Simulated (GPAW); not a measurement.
# TlCl (Fm-3m) in GPAW: equation of state

How stiff is TlCl in PBE, and what volume does it want? The cell is scaled to several volumes.

Everything below comes from runs of GPAW 26.7.0. Logs are shortened: lines on timing, memory, paths and dates and some standing lists are left out, and cuts for length are marked. The log counts tension as positive stress, the text compression.

## 1. The crystal as given

The structure is cubic, space group Fm-3m (No. 225). Conventional cell: a = 6.439 Å, b = 6.439 Å, c = 6.439 Å, α = 90.00°, β = 90.00°, γ = 90.00°. Tl (site symmetry m-3m) has 6 Cl at 3.22 Å as nearest neighbours. Around Cl (site symmetry m-3m) lie 6 Tl at 3.22 Å.

The cell comes from a database or a generator and needn't be the stable form of this composition.

## 2. Equation of state, PBE

Input file run.py:

```python
from ase.eos import EquationOfState
from ase.io import Trajectory, read
from ase.units import GPa
from gpaw import GPAW, PW

atoms = read('POSCAR')

traj = Trajectory('eos.traj', 'w')
volumes, energies = [], []
for x in [0.94, 0.96, 0.98, 1.0, 1.02, 1.04, 1.06]:
    a = atoms.copy()
    a.set_cell(atoms.cell * x**(1 / 3), scale_atoms=True)
    calc = GPAW(mode=PW(600),
                xc='PBE',
                kpts={'size': (7, 7, 7), 'gamma': True},
                occupations={'name': 'fermi-dirac', 'width': 0.05},
                nbands=19,
                convergence={'density': 1e-05, 'energy': 1e-05},
                maxiter=150,
                txt=f'eos-{x:.2f}.txt')
    a.calc = calc
    energies.append(a.get_potential_energy(force_consistent=True))
    volumes.append(a.get_volume())
    p = -a.get_stress()[:3].mean() / GPa
    calc.write(f'eos-{x:.2f}.gpw')
    traj.write(a)
    print(f'{x:.2f} {volumes[-1]:10.4f} A^3 {energies[-1]:14.6f} eV {p:9.3f} GPa', flush=True)

v0, e0, B = EquationOfState(volumes, energies, eos='birchmurnaghan').fit()
print(f'V0 = {v0:.4f} A^3, E0 = {e0:.6f} eV, B0 = {B / GPa:.2f} GPa')
```

Input file POSCAR:

```
TlCl
1.0
    0.0000000000      3.2195507644      3.2195507644
    3.2195507644      0.0000000000      3.2195507644
    3.2195507644      3.2195507644      0.0000000000
Tl Cl
1 1
Direct
    0.0000000000      0.0000000000      0.0000000000
    0.5000000000      0.5000000000      0.5000000000
```

Potentials or basis: GPAW PAW data sets (gpaw-data 1.2.1), pw.

The run is started by

```
OMP_NUM_THREADS=1 python run.py
```

Log:

```text
__  _  _
 | _ |_)|_||  |
 |__||  | ||/\| - 26.7.0

Input parameters:
  mode=PW(ecut=600.0),
  convergence={'density': 1e-05, 'energy': 1e-05},
  kpts=MonkhorstPack(size=(7, 7, 7), gamma=True),
  maxiter=150,
  nbands=19,
  occupations=Occupations(name='fermi-dirac', width=0.05),
  xc=XC(name='PBE')

Diagonalizing LCAO Hamiltonian
Converting LCAO to pw mode

                 Cl

       Tl

Atoms  # Å, Bohr magnetons
|   | symbol |        x |        y |        z |    initial magnetic moments |
|---|--------|----------|----------|----------|-----------------------------|
| 0 |     Tl | 0.000000 | 0.000000 | 0.000000 | ( 0.0000,  0.0000,  0.0000) |
| 1 |     Cl | 3.153827 | 3.153827 | 3.153827 | ( 0.0000,  0.0000,  0.0000) |

Unit cell  # Å
| periodic |        x |        y |        z |  lengths |    angles |
|----------|----------|----------|----------|----------|-----------|
|      yes | 0.000000 | 3.153827 | 3.153827 | 4.460185 | 60.000000 |
|      yes | 3.153827 | 0.000000 | 3.153827 | 4.460185 | 60.000000 |
|      yes | 3.153827 | 3.153827 | 0.000000 | 4.460185 | 60.000000 |

Number of symmetries: 48
Symmetry operations  # r_c * U_cc + t_c -> r_c
|    | kind |            matrix            |
|----|------|------------------------------|
|  0 |  σ   |  1, 0, 0,  1, 0,-1,  1,-1, 0 |
|  1 |  C2  |  1, 0, 0,  1,-1, 0,  1, 0,-1 |
|  2 |  E   |  1, 0, 0,  0, 1, 0,  0, 0, 1 |
|  3 |  σ   |  1, 0, 0,  0, 0, 1,  0, 1, 0 |
|  4 |  C4  |  1, 0,-1,  1, 0, 0,  1,-1, 0 |
|  5 |  S6  |  1, 0,-1,  1,-1, 0,  1, 0, 0 |
|  6 |  σ   |  1, 0,-1,  0, 1,-1,  0, 0,-1 |
|  7 |  C3  |  1, 0,-1,  0, 0,-1,  0, 1,-1 |
|  8 |  S6  |  1,-1, 0,  1, 0, 0,  1, 0,-1 |
|  9 |  C4  |  1,-1, 0,  1, 0,-1,  1, 0, 0 |
| 10 |  C3  |  1,-1, 0,  0,-1, 1,  0,-1, 0 |
| 11 |  σ   |  1,-1, 0,  0,-1, 0,  0,-1, 1 |
| 12 |  σ   |  0, 1, 0,  1, 0, 0,  0, 0, 1 |
| 13 |  C4  |  0, 1, 0,  0, 1,-1, -1, 1, 0 |
| 14 |  C3  |  0, 1, 0,  0, 0, 1,  1, 0, 0 |
| 15 |  S6  |  0, 1, 0, -1, 1, 0,  0, 1,-1 |
| 16 |  C2  |  0, 1,-1,  1, 0,-1,  0, 0,-1 |
| 17 |  σ   |  0, 1,-1,  0, 1, 0, -1, 1, 0 |
| 18 |  S4  |  0, 1,-1,  0, 0,-1,  1, 0,-1 |
| 19 |  C4  |  0, 1,-1, -1, 1, 0,  0, 1, 0 |
| 20 |  C3  |  0, 0, 1,  1, 0, 0,  0, 1, 0 |
| 21 |  σ   |  0, 0, 1,  0, 1, 0,  1, 0, 0 |
| 22 |  S6  |  0, 0, 1,  0,-1, 1, -1, 0, 1 |
| 23 |  C4  |  0, 0, 1, -1, 0, 1,  0,-1, 1 |
| 24 |  S4  |  0, 0,-1,  1, 0,-1,  0, 1,-1 |
| 25 |  C3  |  0, 0,-1,  0, 1,-1,  1, 0,-1 |
| 26 |  C2  |  0, 0,-1,  0,-1, 0, -1, 0, 0 |
| 27 |  S6  |  0, 0,-1, -1, 0, 0,  0,-1, 0 |
| 28 |  S4  |  0,-1, 1,  1,-1, 0,  0,-1, 0 |
| 29 |  C4  |  0,-1, 1,  0, 0, 1, -1, 0, 1 |
| 30 |  C2  |  0,-1, 1,  0,-1, 0,  1,-1, 0 |
| 31 |  σ   |  0,-1, 1, -1, 0, 1,  0, 0, 1 |
| 32 |  C3  |  0,-1, 0,  1,-1, 0,  0,-1, 1 |
| 33 |  S6  |  0,-1, 0,  0, 0,-1, -1, 0, 0 |
| 34 |  S4  |  0,-1, 0,  0,-1, 1,  1,-1, 0 |
| 35 |  C2  |  0,-1, 0, -1, 0, 0,  0, 0,-1 |
| 36 |  C2  | -1, 1, 0,  0, 1, 0,  0, 1,-1 |
| 37 |  S6  | -1, 1, 0,  0, 1,-1,  0, 1, 0 |
| 38 |  S4  | -1, 1, 0, -1, 0, 1, -1, 0, 0 |
| 39 |  C3  | -1, 1, 0, -1, 0, 0, -1, 0, 1 |
| 40 |  S6  | -1, 0, 1,  0, 0, 1,  0,-1, 1 |
| 41 |  C2  | -1, 0, 1,  0,-1, 1,  0, 0, 1 |
| 42 |  C3  | -1, 0, 1, -1, 1, 0, -1, 0, 0 |
| 43 |  S4  | -1, 0, 1, -1, 0, 0, -1, 1, 0 |
| 44 |  C2  | -1, 0, 0,  0, 0,-1,  0,-1, 0 |
| 45 |  i   | -1, 0, 0,  0,-1, 0,  0, 0,-1 |
| 46 |  σ   | -1, 0, 0, -1, 1, 0, -1, 0, 1 |
| 47 |  C2  | -1, 0, 0, -1, 0, 1, -1, 1, 0 |

BZ-sampling:
  Number of BZ points: 343
  Number of IBZ points: 20

  Monkhorst-Pack size: [7, 7, 7]
  Monkhorst-Pack shift: [0, 0, 0]

K-points  # in reciprocal-cell coordinates
|     |                                coordinates |     weight |
|-----|--------------------------------------------|------------|
|   0 | (  0.00000000,   0.00000000,   0.00000000) | 0.00291545 |
|   1 | (  0.14285714,   0.14285714,   0.00000000) | 0.01749271 |
|   2 | (  0.14285714,   0.14285714,   0.14285714) | 0.02332362 |
|   3 | (  0.28571429,   0.14285714,   0.14285714) | 0.03498542 |
|   4 | (  0.28571429,   0.28571429,   0.00000000) | 0.01749271 |
|   5 | (  0.28571429,   0.28571429,   0.14285714) | 0.06997085 |
|   6 | (  0.28571429,   0.28571429,   0.28571429) | 0.02332362 |
|   7 | (  0.42857143,  -0.28571429,  -0.28571429) | 0.03498542 |
|   8 | (  0.42857143,   0.28571429,  -0.42857143) | 0.13994169 |
|   9 | (  0.42857143,   0.28571429,  -0.28571429) | 0.06997085 |
| ... |                                            |            |
|  19 | (  0.42857143,   0.42857143,   0.42857143) | 0.02332362 |

Plane wave coefficients: 2106
Cutoff: 600.0 eV

Spin-components: 1 (collinear spins)
Bands:           19
Projectors:      11
Spin-degeneracy: 2
Datatype:        complex128

Density:
  Valence electrons: 20.0
  Components: 1
  Grid points: [27 27 27]
  Charge: 0.0  # |e|

Potential:
  Grid points: [27 27 27]

species:
  Tl:
    name:    Thallium
    Z:       81.0
    valence: 13
    core:    68
    charge:  0.0  # [|e|]
    compensation charges:
      type: gauss
      rc: 0.38  # [Å]
      lmax: 2
    cutoffs:
      filter: 2.11  # [Å]
      core: 2.55  # [Å]
    projectors
    | kind |    occ | energy [eV] | rcut [Å] |
    |------|--------|-------------|----------|
    |   6s |  2.000 |      -9.493 |    1.212 |
    |   6p |  1.000 |      -2.379 |    1.270 |
    |   5d | 10.000 |     -15.517 |    1.191 |
    |    s |        |      17.718 |    1.212 |
    |    p |        |      24.832 |    1.270 |
    |    d |        |      11.695 |    1.191 |

    Using partial waves for Tl as LCAO basis

  Cl:
    name:    Chlorine
    Z:       17.0
    valence: 7
    core:    10
    charge:  0.0  # [|e|]
    compensation charges:
      type: gauss
      rc: 0.25  # [Å]
      lmax: 2
    cutoffs:
      filter: 1.40  # [Å]
      core: 1.49  # [Å]
    projectors
    | kind |    occ | energy [eV] | rcut [Å] |
    |------|--------|-------------|----------|
    |   3s |  2.000 |     -20.689 |    0.794 |
    |   3p |  5.000 |      -8.594 |    0.794 |
    |    s |        |       6.523 |    0.794 |
    |    p |        |      18.617 |    0.794 |
    |    d |        |       0.000 |    0.794 |

    Using partial waves for Cl as LCAO basis

Reference energy: -562599.929667  # eV

eigensolver:
  PPCG
  Converge bands: occupied
  niter=2

density mixing:
  MSR1-Mixer
  Pratt-step length: 0.05
  Maximum mixing coefficient: 0.75
  Old densities: 10
  SVD Regularization: 0.005
  Good broyden scale: 1.0
  Trust region scale: 1.0
  Backstep threshold: 4.0
  History deletion threshold: 6.0
  Fourier metric: weight=20.0, sigma=0.015

occupation numbers:
  Fermi-Dirac:
    width: 0.0500  # eV

poisson solver:
  ecut: 4800.0  # eV

xc functional:
[... 9 lines left out ...]
|iter     | |      energy | eigst |  dens |
|---------|-|-------------|-------|-------|
|iter:   1| |   -6.562283 | -0.78 |       |
|iter:   2| |   -6.499688 | -2.40 | -1.32 |
|iter:   3| |   -6.288065 | -2.02 | -1.36 |
|iter:   4| |   -6.290677 | -3.88 | -1.88 |
|iter:   5| |   -6.292183 | -4.28 | -2.25 |
|iter:   6| |   -6.292246 | -5.68 | -3.15 |
|iter:   7| |   -6.292257c| -6.51 | -3.58 |
|iter:   8| |   -6.292257c| -7.77c| -4.60 |
|iter:   9| |   -6.292257c| -7.87c| -5.16c|

Converged in 9 steps
Energy contributions relative to reference atoms: (reference = -562599.929667)

Energy contributions:
  Kinetic:          14.790115
  Coulomb:         -15.042118
  Zero:              0.076108
  External:          0.000000
  Xc:               -6.116363
  Entropy:          -0.000000
  Spinorbit:         0.000000
  ----------------------------
  Free energy:      -6.292257
  Extrapolated:     -6.292257

dipole moment: (-26.154736, -26.154736, -26.154736)  # |e|*Ang

Fermi level: 3.733
Eigenvalues  # (at kpt = [0.000, 0.000, 0.000])
| band index |      eig [eV] | occ [0-2] |
|------------|---------------|-----------|
|          0 |       -11.465 |     2.000 |
|        ... |               |           |
|          2 |        -7.123 |     2.000 |
|          3 |        -7.123 |     2.000 |
|          4 |        -7.104 |     2.000 |
|          5 |        -7.104 |     2.000 |
|          6 |        -1.333 |     2.000 |
|          7 |         0.599 |     2.000 |
[... 9 lines left out ...]
|         17 |        13.333 |     0.000 |
|         18 |        13.630 |     0.000 |

Gap: 2.493 eV
Transition (v -> c):
  (s=0, k=19, n=9, [0.43, 0.43, 0.43]) -> (s=0, k=19, n=10, [0.43, 0.43, 0.43])
No difference between direct/indirect transitions

Stress tensor  # eV/Ang^3
|         x |         y |         z |
|-----------|-----------|-----------|
| -0.014495 | -0.000000 |  0.000000 |
| -0.000000 | -0.014495 |  0.000000 |
|  0.000000 |  0.000000 | -0.014495 |

# Writing to eos-0.94.gpw (mode='')
```

Wall time 1.7 min (1 thread of Arm Neoverse V2, shared host); peak memory 0.26 GiB.

Results:

```yaml
Equilibrium_volume: 34.73 Å³/atom
Bulk_modulus: 18.2 GPa
Pressure_derivative_of_the_bulk_modulus: 5.0
```

Energy against volume, from the lowest point:
```
volume (Å³/atom)  energy (meV/atom)
          31.370              22.61
          32.037              13.92
          32.705               7.55
          33.372               3.26
          34.040               0.82
          34.707               0.00
          35.375               0.66
```
